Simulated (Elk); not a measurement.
**ZrIr with the speed of light scaled**

```xyz
2
Lattice="3.3180 0.0000 0.0000 0.0000 3.3180 0.0000 0.0000 0.0000 3.3180" Properties=species:S:1:pos:R:3 pbc="T T T"
Zr    1.6590    1.6590    1.6590
Ir    0.0000    0.0000    0.0000
```

The cell is entry 1523583 of the Crystallography Open Database, unrelaxed.

All numbers are LDA results (scalar-relativistic) from Elk 11.2.3 (with local patches), with a Γ-centred 10×10×10 k mesh, Fermi–Dirac smearing of 0.054 eV, R·Kmax = 7.5, lmax = 8, sphere radii Zr 2.48, Ir 2.67 bohr, no spin polarisation. Methods: all-electron APW+lo with Dirac cores.

Spin–orbit coupling is left out of the bands (the Dirac cores keep it), which matters for the heavy atoms. Elk's basis wasn't converged run by run.

The speed of light is multiplied by the factor in the first column at a fixed cell: 100 is the non-relativistic limit, and factors under 1 make relativity stronger than in nature. Core levels are depths below the Fermi level (valence top where gapped); d and s states are counted within 12 eV under the Fermi level.

```
c/c0  N(EF), interpolated DOS (states/eV/atom)  Ir 5s (eV)  Ir 4p splitting (eV)  centre of filled d (eV)  filled s in the sphere (e)  sphere electrons − Z, Ir
   1                                      1.09        92.3                 84.45                    -3.09                        0.70                    -0.913
1.15                                      1.09           ?                 59.75                    -3.17                        0.63                    -0.910
   2                                      1.07        75.9                 17.41                    -3.31                        0.51                    -0.892
 100                                      1.05        71.6                  0.01                    -3.37                        0.46                         ?
```

Question: What belongs in the row "1.15", column "Ir 5s (eV)"?

Answer: 86.3.

Question: Give the missing entry: row "100", column "sphere electrons − Z, Ir".

Answer: -0.880.

Question: One more run gave N(EF), interpolated DOS (states/eV/atom) = 1.02, Ir 5s (eV) = 118.0, Ir 4p splitting (eV) = 192.19, centre of filled d (eV) = -2.79, filled s in the sphere (e) = 1.01, sphere electrons − Z, Ir = -0.893. By which factor was the speed of light scaled?

Answer: 0.75. The s level of the table deepens steadily as c falls, which places it among the rows.

Question: How does the Ir 4p splitting scale with c?

Answer: From c/c0 = 1 to 2 it falls from 84.45 to 17.41 eV, a power of c^-2.28. First-order theory gives c^−2; the excess comes from higher orders in (Z/c)², which pull the p1/2 state in.

Timing: 5 timed runs behind this (inputs of 2 atoms) needed 32 to 35 s of wall time each (median 33 s), on one thread of Arm Neoverse V1. Launch command: `OMP_NUM_THREADS=1 elk`. The hosts were shared with other jobs.
